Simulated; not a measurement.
# YbCu2Si2 (I4/mmm): reference runs

Reference runs on YbCu2Si2: the cell as given and a disturbed copy.

Program: an electronic-structure code. These are calculated values, not measurements. Logs are shortened: lines on timing, memory, paths and dates and some standing lists are left out, and cuts for length are marked.

## Step 1: Starting point

It takes space group I4/mmm (No. 139, tetragonal). The conventional cell has a = 4.037 Å, b = 4.037 Å, c = 9.803 Å, α = 90.00°, β = 90.00°, γ = 90.00°. Around Yb (site symmetry 4/mmm) lie 8 Si at 3.08 Å and 8 Cu at 3.17 Å. Cu (site symmetry -4m2) has 4 Si at 2.39 Å as nearest neighbours. Si (site symmetry 4mm) has 1 Si at 2.34 Å and 4 Cu at 2.39 Å as nearest neighbours.

The cell comes from a database or a generator and needn't be the stable form of this composition.

## Step 2: Single point, PBEsol, collinear spin, ferromagnetic start

input.yaml

```yaml
crystal:
  lattice:
    - [-2.018301, 2.018301, 4.901601]
    - [2.018301, -2.018301, 4.901601]
    - [2.018301, 2.018301, -4.901601]
  atoms:
    - { symbol: Yb, position: [0.0, 0.0, 0.0], spin: 1.0 }
    - { symbol: Cu, position: [0.25, 0.75, 0.5], spin: 0.6 }
    - { symbol: Cu, position: [0.75, 0.25, 0.5], spin: 0.6 }
    - { symbol: Si, position: [0.38076, 0.38076, 0.0] }
    - { symbol: Si, position: [0.61924, 0.61924, 0.0] }
hamiltonian:
  xc: pbesol
  pseudopotentials: { kind: paw }
magnetization:
  spin_polarized: true
kpoints:
  mp_grid: { grid: [9, 9, 9] }
scf:
  occupations: { method: fermi_dirac, width: 0.05 }
output:
  forces: true
  stress: true
  eigenvalues: true
```

Potentials or basis: built-in PAW.

Started as:

```console
$ dft run input.yaml --threads 2 --pin off --max-ram 5632MiB --backend cpu --events-out ev --progress --plain --runs-dir out
```

The program printed:

```text
Warning: where an SCF of this run starts from atoms to list the orders of its open shells, Yb (site 0, from 0) starts with 0.44 μB on its 4f shell and 0.44 μB on its 5d shell, in the place of the 1.00 μB that the deck gives it: its open shells can hold no more by Hund's first rule. To start from spheres of the given moment, type scf.initial_density.shell_occupations: []
Warning: RAYON_NUM_THREADS=2 ignored (pool sized by the plan → 2); use --threads N
Engine: dft, x86_64-unknown-linux-gnu
Pseudopotentials: kind: paw
Pseudopotential: Yb, paw, valence charge 24, recommended cutoff 420 eV (normal), Yb.paw
Pseudopotential: Cu, paw, valence charge 19, recommended cutoff 420 eV (normal), Cu.paw
Pseudopotential: Si, paw, valence charge 4, recommended cutoff 420 eV (normal), Si.paw
Functional definition: PBEsol
  exchange = pbesol_x
  correlation = pbesol_c
Crystal: 5 atoms, lattice volume = 79.867 Å³
Basis set: ecut = 420 eV, 1581 PW (Γ), exchange–correlation on 80×80×80 points (8 copies of the dense FFT grid, shifted against one another)
Bands: 44, of which v1, the nominal top of the filled ones, is band 35 counted from 1 (34 counted from 0)
Symmetry: 16 space group operations
Space group: I4/mmm (ITA 139), of the structure as read, at distance tolerance 4.3e-5 Å
Magnetic group: BNS 139.531 (UNI 1191), of the structure as read, at distance tolerance 4.3e-5 Å
k-points: 75 of 729
Non-local potential: Yb, projectors of the file, l = 0: 3, l = 1: 2, l = 2: 2, l = 3: 3
Non-local potential: Cu, projectors of the file, l = 0: 3, l = 1: 2, l = 2: 3, l = 3: 1
Non-local potential: Si, projectors of the file, l = 0: 2, l = 1: 2, l = 2: 2
PAW form: soft (Blöchl's): semilocal exchange-correlation on the pseudo side does not see the compensation charge
PAW frozen core: Yb, regenerated for the run's functional, and the local potential with it (the file was generated under x = pbe(κ = 0.804, μ = 0.2195149727645171), c = pbe(β = 0.06672455060314922))
PAW frozen core: Cu, regenerated for the run's functional, and the local potential with it (the file was generated under x = pbe(κ = 0.804, μ = 0.2195149727645171), c = pbe(β = 0.06672455060314922))
PAW frozen core: Si, regenerated for the run's functional, and the local potential with it (the file was generated under x = pbe(κ = 0.804, μ = 0.2195149727645171), c = pbe(β = 0.06672455060314922))
PAW one-centre angular grid: Yb, 590 points (default); XC on 64 Gauss nodes
[... 29 lines left out ...]
SCF converged after 17 iterations
Magnetization: -0.0000 μB (35.0000 up, 35.0000 down)
Absolute magnetization: 0.0000 μB (∫|ρ↑−ρ↓|, with the PAW one-centre terms)
Spin contamination: 0.0000 ħ² per cell (⟨S²⟩ above its minimum at these occupations)
Per-site moments (μB) at R_I (Å): [(-8.729287197629465e-7, 1.2723123745381584), (7.484779255000631e-8, 0.9862737107891612), (7.484779267764761e-8, 0.9862737107891612), (6.579842829664631e-8, 0.9643703903460001), (6.579842821071557e-8, 0.9643703903460001)]
Free energy (F): -28099.745743 eV
Harris-Foulkes:  -28099.745743 eV  (|F-HF|=5.60e-10)
Internal energy: -28099.715625 eV  (E = F + TS)
E sigma→0 (E₀):  -28099.730684 eV
Entropy (-TS):   -0.030119 eV (-6.024 meV/atom)
Fermi energy:    13.286902 eV
--- Per-component energies (eV) ---
  E_band       = -743.354087
  E_kinetic    = 1042.718845
  E_local      = -16138.379905  (includes V_loc(G=0)·N_el)
  E_nonlocal   = 1369.965796
  E_hartree    = 7142.346753
  E_xc         = -454.941168
  E_vxc        = -534.428720  (∫ρ·V_xc dr)
  E_paw        = -11474.750057  (= ΣΔE_a)
  E_vpaw       = -767.927068  (= ΣTr[D̂ρ^β])
  E_aug_tail   = 0.000559  (compensation charges beyond the density's cutoff)
  E_ewald      = -9588.281168
  E_core_change = 1.604720  (= ΣΔE_core)
  E_smearing   = -0.030119  (= −TS)
  E_closure    = 0.000000  (closes the sum)
  Σ components = -28099.745743   (vs F -28099.745743, Δ=0.00e0)
--- Forces (eV/Å), atoms counted from 1 ---
  atom   1  Yb    -0.00000000     0.00000000     0.00000000
  atom   2  Cu     0.00000000     0.00000000     0.00000000
  atom   3  Cu     0.00000000     0.00000000     0.00000000
  atom   4  Si     0.00000000     0.00000000    -0.14943257
  atom   5  Si     0.00000000     0.00000000     0.14943257
  max |Σ_I F_I| component: 6.94e-17 eV/Å
--- Stress (GPa, compression-positive) ---
       -5.994114      -0.000000      -0.000000
       -0.000000      -5.994114      -0.000000
        0.000000      -0.000000      -3.091430
  P = ⅓ Tr σ = -5.0266 GPa (-50.266 kbar)
--- Band table (eV; the first three rows and the last of 150) ---
  k-point 0 ↑: bands = ["-99.6659", "-99.6642", "-57.1901", "-57.1877", "-57.1795", "-57.1795", "-57.1658", "-57.1658", "-37.9040", "-10.2121", "-10.1754", "-10.1754", "2.2439", "6.5563", "7.4146", "9.0126", "9.0126", "9.1571", "9.8946", "9.9019", "9.9019", "10.0484", "10.2863", "10.3744", "10.7138", "11.7819", "11.7819", "12.7748", "12.7748", "12.8907", "12.9204", "12.9897", "12.9897", "12.9985", "13.3284", "14.3655", "14.3655", "15.8495", "16.8508", "16.8882", "17.1789", "18.7607", "19.9349", "19.9349"]
  k-point 1 ↑: bands = ["-99.6658", "-99.6643", "-57.1900", "-57.1878", "-57.1796", "-57.1777", "-57.1676", "-57.1657", "-37.9036", "-10.2098", "-10.1873", "-10.1848", "2.4618", "6.5239", "7.5745", "8.8279", "9.0690", "9.2341", "9.5961", "9.7976", "10.0180", "10.2247", "10.2882", "10.3359", "10.3736", "11.5432", "11.6968", "12.5163", "12.6866", "12.9319", "12.9408", "12.9584", "12.9873", "12.9873", "13.0011", "13.5225", "15.3646", "16.8575", "16.8716", "17.1279", "18.4665", "18.7130", "19.9142", "20.0135"]
  k-point 2 ↑: bands = ["-99.6655", "-99.6645", "-57.1896", "-57.1882", "-57.1800", "-57.1733", "-57.1720", "-57.1653", "-37.9025", "-10.2148", "-10.2085", "-10.2041", "3.0435", "6.4693", "7.7758", "8.6323", "9.1006", "9.2280", "9.3670", "9.4585", "9.9514", "10.0840", "10.0936", "10.1763", "10.5439", "11.3782", "11.5317", "11.8680", "12.3517", "12.9166", "12.9415", "12.9678", "12.9744", "12.9816", "12.9980", "13.0434", "16.9753", "17.0693", "17.2719", "17.7360", "18.4278", "18.7820", "18.9772", "19.9606"]
  k-point 74 ↓: bands = ["-99.6658", "-99.6642", "-57.1900", "-57.1878", "-57.1790", "-57.1790", "-57.1662", "-57.1662", "-37.9037", "-10.2208", "-10.1876", "-10.1743", "3.6849", "3.8931", "8.2460", "9.0372", "9.0556", "9.2081", "9.5052", "9.5841", "9.7318", "9.8805", "10.2561", "10.5703", "10.9435", "11.7008", "12.8247", "12.8848", "12.9158", "12.9235", "12.9436", "12.9832", "13.0958", "13.3328", "13.8185", "15.2571", "15.6874", "16.0219", "16.7110", "16.8759", "16.9687", "18.4085", "18.5223", "18.8189"]
```

Run time: 34 s. Hardware: 2 threads of AMD EPYC 7R43 (Zen 3), shared host; peak memory 0.73 GiB.

What came out:

| Property | Result |
| --- | --- |
| Free energy | -28099.7457 eV |
| Pressure | -5.0 GPa |
| Largest force | 0.149 eV/Å |
| Band gap on the k mesh | none (metal or under the smearing width) |
| Net moment | 0.00 μB per cell |
| Absolute moment | 0.00 μB per cell |

Forces in eV/Å, atoms in the order of the input:
```
Yb   0.000  0.000  0.000
Cu   0.000  0.000  0.000
Cu   0.000  0.000  0.000
Si   0.000  0.000 -0.149
Si   0.000  0.000  0.149
```

Stress tensor (GPa, compression positive):
```
-5.99  0.00  0.00
 0.00 -5.99  0.00
 0.00  0.00 -3.09
```

Levels at points of the mesh, in eV from the Fermi level:
Spin up:
| k point | band 32 | band 33 | band 34 | band 35 | band 36 | band 37 | band 38 | band 39 |
| --- | --- | --- | --- | --- | --- | --- | --- | --- |
| (0.00, 0.00, 0.00) | -0.30 | -0.30 | -0.29 | 0.04 | 1.08 | 1.08 | 2.56 | 3.56 |
Spin down:
| k point | band 31 | band 32 | band 33 | band 34 | band 35 | band 36 | band 37 | band 38 | band 39 | band 40 |
| --- | --- | --- | --- | --- | --- | --- | --- | --- | --- | --- |
| (0.00, 0.00, 0.00) | -0.37 | -0.30 | -0.30 | -0.29 | 0.04 | 1.08 | 1.08 | 2.56 | 3.56 | 3.60 |

Caveat: spin-orbit coupling is left out, which moves the levels of the heavy elements; without U or exact exchange the f levels are misplaced, which can close gaps and shift moments and volumes; the PAW data sets come from PBE, with cores solved anew for the run's functional, which leaves a small shift of forces and pressure; the starting moments weren't kept. The state reached can hang on the start; a lower one may exist.

## Step 3: Single point, PBEsol, collinear spin, ferromagnetic start (atoms moved at random, drawn with an rms of 0.05 Å)

input.yaml

```yaml
crystal:
  lattice:
    - [-2.018301, 2.018301, 4.901601]
    - [2.018301, -2.018301, 4.901601]
    - [2.018301, 2.018301, -4.901601]
  atoms:
    - { symbol: Yb, position: [0.012245, 0.006837, 0.017868], spin: 1.0 }
    - { symbol: Cu, position: [0.259935, 0.74281, 0.506221], spin: 0.6 }
    - { symbol: Cu, position: [0.753109, 0.234898, 0.493916], spin: 0.6 }
    - { symbol: Si, position: [0.373152, 0.379383, -0.000658] }
    - { symbol: Si, position: [0.615954, 0.633011, 0.005312] }
hamiltonian:
  xc: pbesol
  pseudopotentials: { kind: paw }
magnetization:
  spin_polarized: true
kpoints:
  mp_grid: { grid: [9, 9, 9] }
scf:
  occupations: { method: fermi_dirac, width: 0.05 }
output:
  forces: true
  stress: true
  eigenvalues: true
```

Potentials or basis: built-in PAW.

Started as:

```console
$ dft run input.yaml --threads 2 --pin off --max-ram 5632MiB --backend cpu --events-out ev --progress --plain --runs-dir out
```

The program printed:

```text
Warning: where an SCF of this run starts from atoms to list the orders of its open shells, Yb (site 0, from 0) starts with 0.44 μB on its 4f shell and 0.44 μB on its 5d shell, in the place of the 1.00 μB that the deck gives it: its open shells can hold no more by Hund's first rule. To start from spheres of the given moment, type scf.initial_density.shell_occupations: []
Warning: RAYON_NUM_THREADS=2 ignored (pool sized by the plan → 2); use --threads N
Engine: dft, x86_64-unknown-linux-gnu
Pseudopotentials: kind: paw
Pseudopotential: Yb, paw, valence charge 24, recommended cutoff 420 eV (normal), Yb.paw
Pseudopotential: Cu, paw, valence charge 19, recommended cutoff 420 eV (normal), Cu.paw
Pseudopotential: Si, paw, valence charge 4, recommended cutoff 420 eV (normal), Si.paw
Functional definition: PBEsol
[... 71 lines left out ...]
  E_closure    = -0.000000  (closes the sum)
  Σ components = -28099.678537   (vs F -28099.678537, Δ=0.00e0)
--- Forces (eV/Å), atoms counted from 1 ---
  atom   1  Yb    -0.05465203    -0.24076996    -0.10395414
  atom   2  Cu     0.17729514    -0.37882385     0.11878526
  atom   3  Cu     0.56845884    -0.15687614     0.20465539
  atom   4  Si    -0.10989752     0.27330653     0.37869375
  atom   5  Si    -0.58120226     0.50316554    -0.59817779
  max |Σ_I F_I| component: 2.47e-6 eV/Å
--- Stress (GPa, compression-positive) ---
       -4.661321       0.119685       0.669801
        0.119685      -5.009258      -0.337489
        0.669801      -0.337489      -3.720359
  P = ⅓ Tr σ = -4.4636 GPa (-44.636 kbar)
--- Band table (eV; the first three rows and the last of 730) ---
  k-point 0 ↑: bands = ["-99.7271", "-99.7198", "-57.2771", "-57.2610", "-57.2354", "-57.2251", "-57.2132", "-57.2057", "-37.8861", "-10.1982", "-10.1568", "-10.1564", "2.2555", "6.4664", "7.4632", "8.9128", "8.9558", "9.1171", "9.7938", "9.8077", "9.8831", "10.0123", "10.2094", "10.4083", "10.6499", "11.7010", "11.7052", "12.8118", "12.8186", "12.9140", "12.9465", "13.0144", "13.0148", "13.0230", "13.3626", "14.4786", "14.5303", "15.7693", "16.7273", "16.9528", "17.2714", "18.8462", "19.8916", "19.8950"]
  k-point 1 ↑: bands = ["-99.7270", "-99.7198", "-57.2768", "-57.2611", "-57.2357", "-57.2247", "-57.2126", "-57.2067", "-37.8857", "-10.1959", "-10.1684", "-10.1659", "2.4749", "6.4328", "7.6243", "8.7719", "8.9835", "9.1884", "9.4953", "9.7470", "9.9663", "10.1436", "10.2441", "10.3056", "10.3720", "11.4729", "11.6116", "12.5768", "12.7526", "12.9550", "12.9658", "12.9907", "13.0115", "13.0141", "13.0248", "13.6157", "15.4664", "16.7507", "16.8045", "17.2026", "18.5365", "18.8097", "19.8441", "19.9772"]
  k-point 2 ↑: bands = ["-99.7270", "-99.7198", "-57.2764", "-57.2611", "-57.2366", "-57.2237", "-57.2114", "-57.2084", "-37.8847", "-10.1958", "-10.1919", "-10.1875", "3.0663", "6.3726", "7.8180", "8.6000", "8.9884", "9.1541", "9.3249", "9.3958", "9.8969", "10.0026", "10.0340", "10.2069", "10.5001", "11.3131", "11.4482", "11.9452", "12.4299", "12.9435", "12.9634", "12.9933", "12.9995", "13.0066", "13.0213", "13.0754", "16.9099", "17.1821", "17.2416", "17.7552", "18.5307", "18.6871", "18.9203", "19.9142"]
  k-point 364 ↓: bands = ["-99.7269", "-99.7198", "-57.2771", "-57.2605", "-57.2333", "-57.2272", "-57.2136", "-57.2058", "-37.8841", "-10.2252", "-10.1906", "-10.1851", "3.6005", "5.9109", "7.9863", "8.4773", "8.8393", "9.2845", "9.3639", "9.4007", "9.7650", "9.9103", "9.9489", "10.0020", "10.4179", "10.9304", "11.5411", "12.0639", "12.7752", "12.9489", "12.9755", "12.9889", "12.9975", "13.0104", "13.0473", "13.1448", "15.9278", "16.8920", "17.5961", "17.7579", "18.2796", "19.2833", "19.5925", "20.1924"]
```

Wall time 5.2 min (2 threads of AMD EPYC 7R43 (Zen 3), shared host); peak memory 1.8 GiB.

Results:

- Free energy: -28099.6785 eV
- Pressure: -4.5 GPa
- Largest force: 0.974 eV/Å
- Band gap on the k mesh: none (metal or under the smearing width)
- Net moment: 0.00 μB per cell
- Absolute moment: 0.00 μB per cell

Forces on the atoms (eV/Å):
```
Yb  -0.055 -0.241 -0.104
Cu   0.177 -0.379  0.119
Cu   0.568 -0.157  0.205
Si  -0.110  0.273  0.379
Si  -0.581  0.503 -0.598
```

Caveat: spin-orbit coupling is left out, which moves the levels of the heavy elements; without U or exact exchange the f levels are misplaced, which can close gaps and shift moments and volumes; the PAW data sets come from PBE, with cores solved anew for the run's functional, which leaves a small shift of forces and pressure; the starting moments weren't kept. The state reached can hang on the start; a lower one may exist.
